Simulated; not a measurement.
# Lu2Sn2O7: 119Sn Mössbauer parameters

Cell: a computed structure from the Materials Project (it need not be an observed phase), taken as it stands.

```cif
data_Lu2Sn2O7
_symmetry_space_group_name_H-M 'Fd-3m:1'
_symmetry_Int_Tables_number 227
_cell_length_a 10.2654
_cell_length_b 10.2654
_cell_length_c 10.2654
_cell_angle_alpha 90.000
_cell_angle_beta 90.000
_cell_angle_gamma 90.000
loop_
_atom_site_label
_atom_site_type_symbol
_atom_site_symmetry_multiplicity
_atom_site_Wyckoff_symbol
_atom_site_fract_x
_atom_site_fract_y
_atom_site_fract_z
Lu Lu 16 d 0.3750 0.3750 0.6250
Sn Sn 16 c 0.3750 0.3750 0.1250
O9 O 8 b 0.2500 0.2500 0.7500
O11 O 48 f 0.7500 0.5333 0.2500
```

One atom of each set is listed; the run and its k-mesh use a cell of 22 atoms with edges of 7.26, 7.26, 7.26 Å.

Method: Kohn–Sham DFT, PBE, plane waves and PAW, scalar-relativistic, 420 eV cutoff, Γ-centred 4×4×4 k-points, Fermi–Dirac smearing 0.02 eV.

Isomer shifts (against SnO₂) follow from the electron density at the nucleus, δ = α(ρ − ρ₀), with α = 0.099 mm s⁻¹ a₀³ and ρ₀ = 183191.44 a₀⁻³ from a line fitted to 8 measured compounds at this level of theory (rms miss 0.12 mm/s). ΔE_Q = ½eQV_zz(1 + η²/3)^½ with Q = -0.132 b for the 23.9 keV state.

(1) Give the isomer shift and quadrupole splitting of each Sn site.

Answers

(1) 

```csv
site,atoms,first shell,ρ − ρ₀ (a₀⁻³),δ (mm/s),ΔE_Q (mm/s),η
Sn,4,6 O at 2.04 Å,0.8,0.08,-0.95,0.00
```

The shift of Sn is typical of Sn(IV) in an ionic setting.

At this cell the PBE pressure is 8 GPa, so with PBE the cell would grow if it were relaxed. The entry's cell may itself be off. Without spin–orbit coupling (the program notes it for Sn) the gradients can shift by some per cent, and by up to a factor of two, as the program warns.

A run of the calculation behind this (22 atoms in its input) took 39 s of wall time on one thread of Arm Neoverse V2. Launch command: `dft run input.yaml --threads 1 --pin off --max-ram 2560MiB --backend cpu --events-out ev --progress --plain --runs-dir out`. The host was shared with other jobs. The program was a development build.
